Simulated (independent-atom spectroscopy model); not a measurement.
Peak areas are calculated for a homogeneous solid (computed cross sections, dipole angular factors, TPP-2M paths, tabulated binding energies of the elements, no chemical shifts). The TPP-2M gap parameter is set to 0, which shortens the paths if the solid is an insulator. Listed are full shells bound by more than 14 eV, with kinetic energy above 150 eV and area above 1 % of the strongest (a doublet is listed only if both partners pass the cuts on binding and kinetic energy, and then whole if its stronger partner passes 1 %); Auger lines and the 2s levels of N, O and F are left out, and shallow levels are bands in real solids. Conditions: photon energy 1253.6 eV, 90° between source and analyser; density 4.352 g/cm³.

Q: Which composition gives this spectrum?

| binding energy (eV) | relative intensity |
| --- | --- |
| 20.1 | 14.0 |
| 21.6 | 7.2 |
| 38.9 | 8.0 |
| 99.2 | 15.3 |
| 99.8 | 7.8 |
| 134.2 | 82.9 |
| 136.0 | 57.0 |
| 149.7 | 26.2 |
| 270.0 | 100.0 |
| 280.3 | 50.5 |
| 358.7 | 40.5 |
| 401.6 | 89.1 |

In this model the signal per atom, relative to the largest, is 1.00 for the peak at 270.0, 0.262 for the peak at 149.7, 0.446 for the peak at 401.6.

A. Sr₂Si₅N₈
B. SrSi₆N₈
C. Sr₅Si₂N₆
D. SrSiN₂

A: D. Assignments: 20.1 Sr 4p3/2, 21.6 Sr 4p1/2, 38.9 Sr 4s, 99.2 Si 2p3/2, 99.8 Si 2p1/2, 134.2 Sr 3d5/2, 136.0 Sr 3d3/2, 149.7 Si 2s, 270.0 Sr 3p3/2, 280.3 Sr 3p1/2, 358.7 Sr 3s, 401.6 N 1s. Intensity over signal per atom gives Sr 100.0/1.00 ≈ 100, Si 26.2/0.262 ≈ 100, N 89.1/0.446 ≈ 200, in the ratio 1 : 1 : 2.
